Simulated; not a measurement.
A crystal of composition LiBH₄ at more than one level of theory

Plane-wave PAW calculations, scalar-relativistic unless spin-orbit coupling is named; Γ-centred meshes, relaxations with the symmetry kept. Pressure is positive in compression. No spin polarisation at the first level.

Plane waves to 420 eV, a k mesh through Γ of 6×6×4 on the computed 12-atom cell and Gaussian smearing (0.02 eV); no spin polarisation.

Structure relaxed with PBE+D3(BJ):

```yaml
crystal:
  lattice:
    - [4.12264, 0.00000, 0.00000]
    - [-2.06132, 3.57031, 0.00000]
    - [0.00000, 0.00000, 7.02174]
  atoms:
    - { symbol: Li, position: [0.33333, 0.66667, 0.11433] }
    - { symbol: Li, position: [0.66667, 0.33333, 0.61433] }
    - { symbol: B, position: [0.33333, 0.66667, 0.54953] }
    - { symbol: B, position: [0.66667, 0.33333, 0.04953] }
    - { symbol: H, position: [0.33333, 0.66667, 0.37690] }
    - { symbol: H, position: [0.66667, 0.33333, 0.87690] }
    - { symbol: H, position: [0.17270, 0.34540, 0.60841] }
    - { symbol: H, position: [0.82730, 0.17270, 0.10841] }
    - { symbol: H, position: [0.65460, 0.82730, 0.60841] }
    - { symbol: H, position: [0.82730, 0.65460, 0.10841] }
    - { symbol: H, position: [0.17270, 0.82730, 0.60841] }
    - { symbol: H, position: [0.34540, 0.17270, 0.10841] }
```

Q: What changes with HSE06 (same cell)?

A:
```csv
level,cell,cutoff (eV),k mesh,primitive cell,V (Å³/atom),P (GPa; residual where relaxed),gap on mesh (eV)
PBE+D3(BJ),relaxed,420,6×6×4,"a = 4.12 Å, b = 4.12 Å, c = 7.02 Å, α = 90.00°, β = 90.00°, γ = 120.00°",8.6,0.01,6.84
HSE06,same cell,420,6×6×2,"a = 4.12 Å, b = 4.12 Å, c = 7.02 Å, α = 90.00°, β = 90.00°, γ = 120.00°",8.6,0.77,8.15
```

The start is a cell measured at 535 K (doi:10.1021/jp8025623), with 9.49 Å³ an atom; a static calculation leaves out thermal expansion, so the difference isn't the functional's error alone.

Cost: 2 runs of about 0.98 core-minutes in all, on Arm Neoverse V2 (shared hosts).